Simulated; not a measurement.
**Energy ranking of CaMg2Bi2 structures**

The calculation used an electronic-structure code, DFT PBE, scalar-relativistic, plane waves, PAW. All cells share a 420 eV cutoff and Γ-centred k meshes spaced at most 0.3 Å⁻¹ (0.19 for metals, 2π included).

These are static lattice energies at zero pressure. Only the structures computed here compete, so a lower one can exist. The k mesh leaves about 4 meV/atom of noise in metals. Spin–orbit coupling is left out. No run is spin-polarised.

```json
{"#": "1", "started from": "database cell", "space group": "P-3m1 (No. 164)", "atoms": "5", "V (Å³/atom)": "30.7", "ΔE (meV/atom)": "0", "gap on mesh (eV)": "0.44"}
{"#": "2", "started from": "ThCr2Si2 type", "space group": "I4/mmm (No. 139)", "atoms": "5", "V (Å³/atom)": "30.2", "ΔE (meV/atom)": "129", "gap on mesh (eV)": "0.00"}
```

The lowest structure: Space group P-3m1 (No. 164), trigonal, a = 4.790 Å, c = 7.732 Å. Ca is coordinated by 6 Bi at 3.33 Å and 6 Mg at 3.99 Å; around Mg lie 4 Bi at 2.95–3.00 Å and 3 Mg at 3.40 Å (next Ca at 3.99 Å); around Bi lie 4 Mg at 2.95–3.00 Å and 3 Ca at 3.33 Å. Its energy against the elements is -0.556 eV/atom. Energies over the elements count from the lowest elemental structures computed at the same level, with no empirical corrections.

```
Ca Mg Bi
1.0
     4.78971    0.00000    0.00000
    -2.39486    4.14801    0.00000
     0.00000    0.00000    7.73163
Ca Mg Bi
1 2 2
Direct
  0.00000 0.00000 0.00000
  0.33333 0.66667 0.62795
  0.66667 0.33333 0.37205
  0.33333 0.66667 0.23950
  0.66667 0.33333 0.76050
```

The second: Space group I4/mmm (No. 139), tetragonal, a = 4.503 Å, c = 14.887 Å. Ca is coordinated by 8 Bi at 3.64 Å (next Mg at 4.35 Å); Mg has 4 Bi at 2.98 Å and 4 Mg at 3.18 Å; Bi is coordinated by 4 Mg at 2.98 Å, 1 Bi at 3.53 Å and 4 Ca at 3.64 Å.

Run times: 10 of the runs behind this took 4 s to 12 min of wall time each (median 59 s), on one thread of various Arm Neoverse and Intel Xeon processors (where recorded). Launch command of the longest: `dft run input.yaml --threads 1 --pin off --max-ram 2560MiB --backend cpu --events-out ev --progress --plain --runs-dir out`. Some hosts were shared with other jobs. The program was a development build.
